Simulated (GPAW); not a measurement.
The system is MgS3.

```
S Mg
1.0
     4.23063    0.00000    0.00000
     0.00000    4.83045    0.00000
     0.00000    0.00000    3.66443
S Mg
3 1
Direct
  0.50000 0.50000 0.65472
  0.00000 0.00000 0.34525
  0.50000 0.00000 0.55686
  0.00000 0.50000 0.10984
```

The cell comes from a database or a generator and needn't be the stable form of this composition.

Base run:

```yaml
Program: GPAW 26.7.0
Functional: LDA
Potentials_or_basis: the program's PAW data sets (release 1.2.1) made for this functional
Cutoff: 600 eV
Basis: pw
k_mesh: 5 × 5 × 6
Occupations: fermi-dirac, width 0.05 eV
Spin: no spin polarisation
```

Its results: pressure -2.7 GPa; largest force 0.346 eV/Å.

Task: After a change of settings the same cell gave: pressure 0.7 GPa; largest force 0.384 eV/Å. Which change was it?
A. functional from LDA to PBEsol; potentials or basis from the program's PAW data sets (release 1.2.1) made for this functional to PAW data sets generated in the run's folder for this functional; cutoff from 600 eV to 800 eV
B. cutoff from 600 eV to 800 eV
C. functional from LDA to r2SCAN; potentials or basis from the program's PAW data sets (release 1.2.1) made for this functional to GPAW PAW data sets (gpaw-data 1.2.1); cutoff from 600 eV to 800 eV

Result: C.

Caveats: the cutoff is short for stress and forces, so pressures can be off by a GPa or more (some runs); the PAW data sets were made with another functional, which shifts forces and pressure a little (some runs).

Not every run made on this cell is shown here.

Wall times with 4 atoms in the input: LDA single point, 42 s; LDA band structure, 2.4 min; PBEsol band structure, 2.5 min; r2SCAN band structure, 6.4 min. They ran on one thread of Arm Neoverse V1 or Arm Neoverse V2. The times give a sense of scale, and aren't a controlled comparison. The hosts were shared, so the times are rough.
